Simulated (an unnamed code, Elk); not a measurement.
LaMg: Fourier components of the all-electron density

```xyz
2
Lattice="3.9775 0.0000 0.0000 0.0000 3.9775 0.0000 0.0000 0.0000 3.9775" Properties=species:S:1:pos:R:3 pbc="T T T"
La    1.9888    1.9888    1.9888
Mg    0.0000    0.0000    0.0000
```

Atom numbers follow the list: La1, Mg2.

The cell is the one relaxed in the Materials Project (mp-1104), not relaxed further here; entries there can be hypothetical.

No spin–orbit coupling, which matters for the heavy atoms here.

Theory: Elk 11.2.3 with local patches, DFT, PBE, all-electron APW+lo, Dirac cores, scalar-relativistic bands.

The runs use a Γ-centred 8×8×8 k mesh, Fermi–Dirac smearing of 0.0544 eV, R·Kmax = 8 on the mean sphere radius, lmax = 10, no spin polarisation; local orbitals for empty d or f shells were added to the species files; the unnamed code's LAPW agrees with Elk's plain run of this crystal in finding no gap (where the two part, Elk's levels and gaps are left out).

|F| is in electrons for the cell listed above (2 atoms), for atoms at rest (no thermal factor, no anomalous dispersion); h k l refer to that cell's reciprocal vectors, one member of each set of equal d and |F|.

```json
{"h k l": "0 1 0", "count": "6", "d (Å)": "3.9775", "sin θ/λ (1/Å)": "0.126", "F modulus (e)": "40.33"}
{"h k l": "0 1 -1", "count": "12", "d (Å)": "2.8125", "sin θ/λ (1/Å)": "0.178", "F modulus (e)": "?"}
{"h k l": "1 -1 -1", "count": "8", "d (Å)": "2.2964", "sin θ/λ (1/Å)": "0.218", "F modulus (e)": "35.72"}
{"h k l": "2 0 0", "count": "6", "d (Å)": "1.9888", "sin θ/λ (1/Å)": "0.251", "F modulus (e)": "50.08"}
{"h k l": "1 0 2", "count": "24", "d (Å)": "1.7788", "sin θ/λ (1/Å)": "0.281", "F modulus (e)": "32.61"}
{"h k l": "2 -1 -1", "count": "24", "d (Å)": "1.6238", "sin θ/λ (1/Å)": "0.308", "F modulus (e)": "46.14"}
{"h k l": "2 -2 0", "count": "12", "d (Å)": "1.4063", "sin θ/λ (1/Å)": "0.356", "F modulus (e)": "43.14"}
{"h k l": "2 1 -2", "count": "24", "d (Å)": "1.3258", "sin θ/λ (1/Å)": "0.377", "F modulus (e)": "28.94"}
{"h k l": "3 0 0", "count": "6", "d (Å)": "1.3258", "sin θ/λ (1/Å)": "0.377", "F modulus (e)": "28.95"}
{"h k l": "3 0 1", "count": "24", "d (Å)": "1.2578", "sin θ/λ (1/Å)": "0.398", "F modulus (e)": "40.74"}
{"h k l": "3 1 -1", "count": "24", "d (Å)": "1.1993", "sin θ/λ (1/Å)": "0.417", "F modulus (e)": "27.72"}
{"h k l": "2 2 2", "count": "8", "d (Å)": "1.1482", "sin θ/λ (1/Å)": "0.435", "F modulus (e)": "38.70"}
{"h k l": "0 2 3", "count": "24", "d (Å)": "1.1032", "sin θ/λ (1/Å)": "0.453", "F modulus (e)": "26.70"}
{"h k l": "2 -3 -1", "count": "48", "d (Å)": "1.0630", "sin θ/λ (1/Å)": "0.470", "F modulus (e)": "36.96"}
{"h k l": "0 0 4", "count": "6", "d (Å)": "0.9944", "sin θ/λ (1/Å)": "0.503", "F modulus (e)": "35.44"}
{"h k l": "0 4 -1", "count": "24", "d (Å)": "0.9647", "sin θ/λ (1/Å)": "0.518", "F modulus (e)": "25.06"}
{"h k l": "3 2 2", "count": "24", "d (Å)": "0.9647", "sin θ/λ (1/Å)": "0.518", "F modulus (e)": "25.06"}
{"h k l": "3 3 0", "count": "12", "d (Å)": "0.9375", "sin θ/λ (1/Å)": "0.533", "F modulus (e)": "34.06"}
{"h k l": "1 1 -4", "count": "24", "d (Å)": "0.9375", "sin θ/λ (1/Å)": "0.533", "F modulus (e)": "34.06"}
{"h k l": "3 1 -3", "count": "24", "d (Å)": "0.9125", "sin θ/λ (1/Å)": "0.548", "F modulus (e)": "24.35"}
{"h k l": "4 2 0", "count": "24", "d (Å)": "0.8894", "sin θ/λ (1/Å)": "0.562", "F modulus (e)": "32.83"}
{"h k l": "4 -1 -2", "count": "48", "d (Å)": "0.8680", "sin θ/λ (1/Å)": "0.576", "F modulus (e)": "?"}
{"h k l": "2 3 -3", "count": "24", "d (Å)": "0.8480", "sin θ/λ (1/Å)": "0.590", "F modulus (e)": "31.71"}
{"h k l": "2 -2 4", "count": "24", "d (Å)": "0.8119", "sin θ/λ (1/Å)": "0.616", "F modulus (e)": "?"}
{"h k l": "4 3 0", "count": "24", "d (Å)": "0.7955", "sin θ/λ (1/Å)": "0.629", "F modulus (e)": "22.56"}
{"h k l": "0 0 5", "count": "6", "d (Å)": "0.7955", "sin θ/λ (1/Å)": "0.629", "F modulus (e)": "22.57"}
{"h k l": "4 3 -1", "count": "48", "d (Å)": "0.7801", "sin θ/λ (1/Å)": "0.641", "F modulus (e)": "29.75"}
{"h k l": "1 -5 0", "count": "24", "d (Å)": "0.7801", "sin θ/λ (1/Å)": "0.641", "F modulus (e)": "29.75"}
{"h k l": "3 -3 3", "count": "8", "d (Å)": "0.7655", "sin θ/λ (1/Å)": "0.653", "F modulus (e)": "22.05"}
{"h k l": "1 -5 1", "count": "24", "d (Å)": "0.7655", "sin θ/λ (1/Å)": "0.653", "F modulus (e)": "22.05"}
```

Problem. Fill in the row 0 1 -1.

Solution. |F| = 55.63 e.

Problem. Fill in the row 2 -2 4.

Solution. |F| = 30.69 e.

Problem. Fill in the row 4 -1 -2.

Solution. |F| = 23.71 e.

Problem. What is F(000)?

Solution. The number of electrons in the cell, 69.

Wall-clock times with 2 atoms in the input: unnamed code, 7.5 s on one thread (processor not recorded). The unnamed code was a development build.
